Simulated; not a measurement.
One structure, 3 elements: InP, InAs, InSb

Plane-wave DFT with scalar-relativistic PAW potentials, cutoff 500 eV, Γ-centred meshes chosen by cell and gap, Gaussian smearing with energies taken to zero width. Every cell was relaxed (cell and atoms) in a run of its own, within the symmetry of its start. Functional: r2SCAN.

All members share space group P6_3mc and the same sites; only the element on one set of sites changes (P, As, Sb). Members needn't be the stable form of their composition. Energies over the elements, where given, are against the elements' standard states in the same functional (H₂, N₂, O₂ and halogens uncorrected, Hg as a solid). The first member:

Space group P6_3mc (No. 186). a = 4.170 Å, b = 4.170 Å, c = 6.844 Å, α = 90.00°, β = 90.00°, γ = 120.00°
```
atom site symmetry x y z
  In    2b       3m.  0.3333  0.6667  0.0002
   P    2b       3m.  0.3333  0.6667  0.3748
```

```tsv
compound	V (Å³/atom)	a (Å)	c (Å)	gap on mesh (eV)	energy over elements (eV/atom)
InP	25.77	4.170	6.844	1.10	-0.373
InSb	35.22	4.623	7.613	0.00	-0.239
```

Task: Predict the member with As.

Result: V (Å³/atom) 28.48, a (Å) 4.310, c (Å) 7.082, gap on mesh (eV) 0.14, energy over elements (eV/atom) -0.381. Interpolating linearly in period between P and Sb would give 30.50 Å³/atom (7.1 % too large), with -0.306 eV/atom over the elements. Over the whole series the volume grows at each step down the group; a gap opens only for P, As (gaps under about 0.1 eV aren't resolved; a zero can be real, or an error of the semilocal functional, which closes small gaps); binding against the elements is strongest for As.

Spin-orbit coupling is left out, which matters for the bands of heavy elements.

Time and hardware: 7 timed runs behind this needed 19 s to 4.7 min of wall time each (median 77 s), on one thread of various Arm Neoverse and Intel Xeon processors (where recorded). Launch command of the longest: `dft run input.yaml --threads 1 --pin off --max-ram 2560MiB --backend cpu --events-out ev --progress --plain --runs-dir out`. Some hosts were shared, and the program was a development build.
